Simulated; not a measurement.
**TmN: single point with PBE**

TmN:

```xyz
2
Lattice="0.0000 2.4045 2.4045 2.4045 0.0000 2.4045 2.4045 2.4045 0.0000" Properties=species:S:1:pos:R:3 pbc="T T T"
Tm    0.0000    0.0000    0.0000
N     2.4045    2.4045    2.4045
```

```yaml
Program: an electronic-structure code
Task: single point
Functional: PBE
Potentials_or_basis: built-in PAW
Cutoff: "420 eV (not typed: the program's choice for these potentials)"
k_mesh: 8 × 8 × 8
Occupations: fermi-dirac, width 0.05 eV
Spin: collinear spin, ferromagnetic start
Starting_moments: "[2.5, 0.0] μB"
Fixed_moment: 2.5 μB
```

```yaml
Pressure: -0.9 GPa
Net_moment: 2.50 μB per cell
Absolute_moment: 2.50 μB per cell
Site_moments: Tm +1.95; N +0.31 μB
```

It took 2.4 s on 2 threads of Arm Neoverse V1, on a shared host, peak memory 0.29 GiB.

Caveat: the magnetic or orbital state may not be the lowest; the pressure holds a Pulay correction of +0.3 GPa for the finite cutoff; the total moment is fixed, so each spin has its own Fermi level; the thresholds are loose for stress. The state reached can hang on the start; a lower one may exist.
